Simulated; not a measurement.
Te2Mo:

```
CELL_PARAMETERS angstrom
3.51820 0.00000 0.00000
-1.75910 3.04685 0.00000
0.00000 0.00000 13.97360
ATOMIC_POSITIONS crystal
Te 0.66667 0.33333 0.37900
Te 0.33333 0.66667 0.87900
Te 0.66667 0.33333 0.12100
Te 0.33333 0.66667 0.62100
Mo 0.66667 0.33333 0.75000
Mo 0.33333 0.66667 0.25000
```

```yaml
Program: an electronic-structure code
Task: relaxation of cell and atoms
Functional: RPBE
Potentials_or_basis: built-in PAW
Cutoff: "420 eV (not typed: the program's choice for these potentials)"
k_mesh: 9 × 9 × 2
Occupations: fermi-dirac, width 0.05 eV
Spin: no spin polarisation
```

At the start: volume 24.96 Å³/atom.

Task: How do energy, volume and symmetry change on relaxing?

Result: It ends after 19 steps and the volume is 35.75 Å³/atom (+43.2 %); space group P6_3/mmc (No. 194, to 0.05 Å).

Step by step:
| step | energy change (eV) | largest force (eV/Å) | volume (Å³) |
| --- | --- | --- | --- |
| 1 | 0.0000 | 0.2586 | 149.79 |
| 2 | -0.1060 | 0.4767 | 171.69 |
| 3 | -0.2407 | 0.0051 | 170.64 |
| 4 | -0.2691 | 0.1937 | 173.42 |
| 5 | -0.2885 | 0.0993 | 179.72 |
| 6 | -0.2927 | 0.0038 | 180.47 |
| 7 | -0.2929 | 0.0019 | 181.71 |
| 8 | -0.3172 | 0.0022 | 181.71 |
| 9 | -0.3302 | 0.0012 | 185.82 |
| 10 | -0.3451 | 0.0517 | 193.40 |
| 11 | -0.3516 | 0.0138 | 201.10 |
| 12 | -0.3512 | 0.0300 | 203.38 |
| 13 | -0.3515 | 0.0008 | 202.58 |
| 14 | -0.3572 | 0.0007 | 202.58 |
| 15 | -0.3584 | 0.0006 | 206.16 |
| 16 | -0.3586 | 0.0267 | 211.57 |
| 17 | -0.3586 | 0.0074 | 213.25 |
| 18 | -0.3584 | 0.0016 | 214.48 |
| 19 | -0.3601 | 0.0013 | 214.48 |

Final structure:
```yaml
crystal:
  lattice:
    - [3.58978, 0.00000, 0.00000]
    - [-1.79489, 3.10884, 0.00000]
    - [0.00000, 0.00000, 19.21875]
  atoms:
    - { symbol: Te, position: [0.66667, 0.33333, 0.34410] }
    - { symbol: Te, position: [0.33333, 0.66667, 0.84410] }
    - { symbol: Te, position: [0.66667, 0.33333, 0.15590] }
    - { symbol: Te, position: [0.33333, 0.66667, 0.65590] }
    - { symbol: Mo, position: [0.66667, 0.33333, 0.75000] }
    - { symbol: Mo, position: [0.33333, 0.66667, 0.25000] }
```

Caveat: the volume moved by over 15 %; the plane-wave basis is chosen anew once the cell has moved, so the energies of steps on either side of that aren't comparable; this functional lacks dispersion, which binds the layers, so the pressure and a relaxed spacing across them are unreliable, and here the layers came unbound; the volume moved by +43 % from the deposited cell, more than functionals usually miss; the PAW data sets come from PBE, with cores solved anew for the run's functional, which leaves a small shift of forces and pressure.

The RPBE cell relaxation behind this (6 atoms in its input) needed 56 s (wall time) on 2 threads of Intel Xeon Platinum 8581C (Emerald Rapids), with a peak memory of 0.67 GiB. Command: `dft run input.yaml --threads 2 --pin off --max-ram 5120MiB --backend cpu --events-out ev --progress --plain --runs-dir out`. The host was shared, so the time is rough. The program was a development build.
